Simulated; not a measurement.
# CsCl: a relaxation

Wanted: a converged relaxation for CsCl, and a check of what comes out. The structure is shown as the input types it.

Program: an electronic-structure code. Level of theory: DFT, r2SCAN, PAW with the program's default frozen-core files, scalar-relativistic; relaxation of cell and atoms. These are calculated values, not measurements.

### 1 Starting point

The structure is cubic, space group Pm-3m (No. 221). The conventional cell has a = 4.123 Å, b = 4.123 Å, c = 4.123 Å, α = 90.00°, β = 90.00°, γ = 90.00°. Cs (site symmetry m-3m) is surrounded by 8 Cl at 3.57 Å. Cl (site symmetry m-3m) is surrounded by 8 Cs at 3.57 Å.

As a file:

```
CELL_PARAMETERS angstrom
4.12300 0.00000 0.00000
0.00000 4.12300 0.00000
0.00000 0.00000 4.12300
ATOMIC_POSITIONS crystal
Cs 0.00000 0.00000 0.00000
Cl 0.50000 0.50000 0.50000
```

### 2 Running it

Input file input.yaml:

```yaml
crystal:
  lattice:
    - [4.123, 0.0, 0.0]
    - [0.0, 4.123, 0.0]
    - [0.0, 0.0, 4.123]
  atoms:
    - { symbol: Cs, position: [0.0, 0.0, 0.0] }
    - { symbol: Cl, position: [0.5, 0.5, 0.5] }
kpoints:
  mp_grid: { grid: [6, 6, 6] }
scf:
  occupations: { method: fixed }
  max_iter: 75
hamiltonian:
  xc: r2scan
  pseudopotentials: { kind: paw }
relax:
  f_tol: 0.002
  max_steps: 80
  cell: {}
  max_displacement: 2.0
output:
  forces: true
  stress: true
  write_density: true
  write_potential: true
  elf: true
  volumetric_format: npy
```

Run with:

```sh
$ dft run input.yaml --threads 1 --pin off --max-ram 3072MiB --backend cpu --events-out ev --progress --plain --runs-dir out
```

What happens when this is run?

The run converged and reported no error. Convergence says nothing about whether the input makes sense.

Look at the input: relax.max_displacement is 2.0. The risk: steps too long. It still converged here, which does not make the setting sound.

Run again and compare: delete relax.max_displacement (the default then holds).

Time and hardware: of two timed runs behind this (inputs of 2 atoms), the shorter took 12 s of wall time and the longer 18 s, on one thread of Arm Neoverse V1. For example: r2SCAN relaxation, 18 s. The hosts were shared, and the program was a development build.
